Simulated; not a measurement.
**AlBiO$_{3}$ in the program, single run**

input.yaml:

```yaml
crystal:
  lattice:
    - [2.6746, 4.632539, 0.0]
    - [-2.6746, 4.632539, 0.0]
    - [0.0, -3.088359, 4.442641]
  atoms:
    - { symbol: Bi, position: [0.0, 0.0, 0.0], spin: 0.2 }
    - { symbol: Bi, position: [0.5, 0.5, 0.5], spin: 0.2 }
    - { symbol: O, position: [0.4907, 0.4354, 0.8743], spin: 0.2 }
    - { symbol: O, position: [0.9482, 0.4907, 0.8743], spin: 0.2 }
    - { symbol: O, position: [0.4354, 0.9482, 0.8743], spin: 0.2 }
    - { symbol: O, position: [0.4482, 0.9354, 0.3743], spin: 0.2 }
    - { symbol: O, position: [0.9354, 0.9907, 0.3743], spin: 0.2 }
    - { symbol: O, position: [0.9907, 0.4482, 0.3743], spin: 0.2 }
    - { symbol: Al, position: [0.2222, 0.2222, 0.6666], spin: 0.2 }
    - { symbol: Al, position: [0.7222, 0.7222, 0.1666], spin: 0.2 }
  symmetry: { tolerance: 0.0003 }
kpoints:
  mp_grid: { grid: [4, 4, 4], shift: [0, 0, 0] }
magnetization:
  spin_polarized: true
scf:
  occupations: { method: fermi_dirac }
  eigensolver: { kind: davidson }
hamiltonian:
  pseudopotentials: { kind: paw }
  xc: pbe
basis:
  ecutwfc: 420
output:
  forces: true
  stress: true
  eigenvalues: true
  write_density: true
  write_potential: true
  elf: true
  volumetric_format: npy
```

Launch command:

```bash
dft run input.yaml --threads 1 --pin off --max-ram 2560MiB --backend cpu --events-out ev --progress --plain --runs-dir out
```

Origin of the cell: a database entry, scaled a little.

The smearing width isn't typed, so it takes its default of 0.1 eV.

Output (shortened):

```
SCF iter   1: F=—  HF=-29279.786922 eV  Δρ=5.30e-2  dr2=7.10e0  dr2_m=2.49e-1  M=0.000 μB ∫|m|=0.160 μB
SCF iter   2: F=—  HF=-29278.476400 eV  Δρ=3.04e-2  dr2=2.11e0  dr2_m=1.27e-1  M=0.000 μB ∫|m|=0.127 μB
SCF iter   3: F=—  HF=-29278.145214 eV  Δρ=1.67e-2  dr2=3.45e-1  dr2_m=6.55e-2  M=0.000 μB ∫|m|=0.097 μB  defer=16
SCF iter   4: F=—  HF=-29278.151185 eV  Δρ=8.09e-3  dr2=5.06e-2  dr2_m=3.39e-2  M=0.000 μB ∫|m|=0.072 μB  defer=7
SCF iter   5: F=—  HF=-29278.157270 eV  Δρ=4.80e-3  dr2=7.76e-3  dr2_m=1.76e-2  M=0.000 μB ∫|m|=0.057 μB  defer=5
SCF iter   6: F=—  HF=-29278.163268 eV  Δρ=3.79e-3  dr2=3.62e-3  dr2_m=9.20e-3  M=0.000 μB ∫|m|=0.046 μB
SCF iter   7: F=—  HF=-29278.164308 eV  Δρ=2.23e-3  dr2=1.92e-4  dr2_m=4.87e-3  M=0.000 μB ∫|m|=0.037 μB
SCF iter   8: F=—  HF=-29278.165332 eV  Δρ=1.63e-3  dr2=9.77e-5  dr2_m=2.60e-3  M=0.000 μB ∫|m|=0.029 μB
SCF iter   9: F=—  HF=-29278.166517 eV  Δρ=1.87e-4  dr2=2.58e-5  dr2_m=1.01e-5  M=-0.000 μB ∫|m|=0.005 μB
SCF iter  10: F=—  HF=-29278.166609 eV  Δρ=6.50e-5  dr2=1.79e-6  dr2_m=3.14e-6  M=-0.000 μB ∫|m|=0.003 μB
SCF iter  11: F=—  HF=-29278.166614 eV  Δρ=1.19e-5  dr2=1.08e-7  dr2_m=1.17e-7  M=-0.000 μB ∫|m|=0.001 μB
SCF iter  12: F=—  HF=-29278.166614 eV  Δρ=1.06e-6  dr2=4.20e-9  dr2_m=3.82e-10  M=-0.000 μB ∫|m|=0.000 μB
SCF iter  13: F=-29278.166614 eV  HF=-29278.166614 eV  Δρ=3.40e-7  dr2=3.75e-10  dr2_m=1.29e-11  M=-0.000 μB ∫|m|=0.000 μB
WARN: the starting moments were not kept: the SCF closed with an absolute magnetisation of 3.5e-6 μB, where they sum to 2 μB in size (10 sites). That is at most 0.1 of that sum. Measured as d […]
SCF 1 converged in 13 iterations: F = -29278.166614 eV  dr2 = 3.75e-10
SCF converged after 13 iterations
Magnetization: -0.0000 μB (36.0000 up, 36.0000 down)
Absolute magnetization: 0.0000 μB (∫|ρ↑−ρ↓|, with the PAW one-centre terms)
Spin contamination: 0.0000 ħ² per cell (⟨S²⟩ above its minimum at these occupations)
Per-site moments (μB) at R_I (Å): [(4.167e-8, 0.925325), (4.167e-8, 0.925325), (1.668e-8, 0.760786), (1.668e-8, 0.760786), (1.668e-8, 0.760786), (1.668e-8, 0.760786), (1.668e-8, 0.760786), (1 […]
Free energy (F): -29278.166614 eV
Harris-Foulkes:  -29278.166614 eV  (|F-HF|=1.06e-10)
Internal energy: -29278.166614 eV  (E = F + TS)
E sigma→0 (E₀):  -29278.166614 eV
Entropy (-TS):   -0.000000 eV (-0.000 meV/atom)
Fermi energy:    12.425257 eV
--- Per-component energies (eV) ---
  E_band       = 4.534514
  E_kinetic    = 1725.663657
  E_local      = -4293.065551  (includes V_loc(G=0)·N_el)
  E_nonlocal   = 1436.186038
  E_hartree    = 1429.400458
  E_xc         = -836.036254
  E_vxc        = -926.158237  (∫ρ·V_xc dr)
  E_paw        = -23211.287327  (= ΣΔE_a)
  E_vpaw       = -796.906235  (= ΣTr[D̂ρ^β])
  E_aug_tail   = 0.014262  (compensation charges beyond the density's cutoff)
  E_ewald      = -5529.041896
  E_smearing   = -0.000000  (= −TS)
  Σ components = -29278.166614   (vs F -29278.166614, Δ=0.00e0)
--- Forces (eV/Å), atoms counted from 1 ---
  atom   1  Bi    -0.000000    -0.000000    -0.787465
  atom   2  Bi     0.000000    -0.000000    -0.787465
  atom   3  O      0.035844     0.082549     0.340401
  atom   4  O     -0.089412    -0.010233     0.340401
  atom   5  O      0.053568    -0.072317     0.340401
  atom   6  O     -0.053568    -0.072317     0.340401
  atom   7  O     -0.035844     0.082549     0.340401
  atom   8  O      0.089412    -0.010233     0.340401
  atom   9  Al     0.000000    -0.000000    -0.233741
  atom  10  Al     0.000000    -0.000000    -0.233741
  max |Σ_I F_I| component: 3.84e-6 eV/Å
--- Stress (GPa, compression-positive) ---
        9.006711      -0.000000       0.000000
        0.000000       9.006711       0.000000
        0.000000       0.000000      10.942239
  P = ⅓ Tr σ = 9.6519 GPa (96.519 kbar)
```

Caveats: a starting moment was lost; no spin-orbit coupling, though heavy elements are present.

The run took 33 s on 1 thread of Intel(R) Xeon(R) Platinum 8375C CPU @ 2.90GHz (Ice Lake) (shared host), peak memory 0.46 GiB, from the program's own first density.
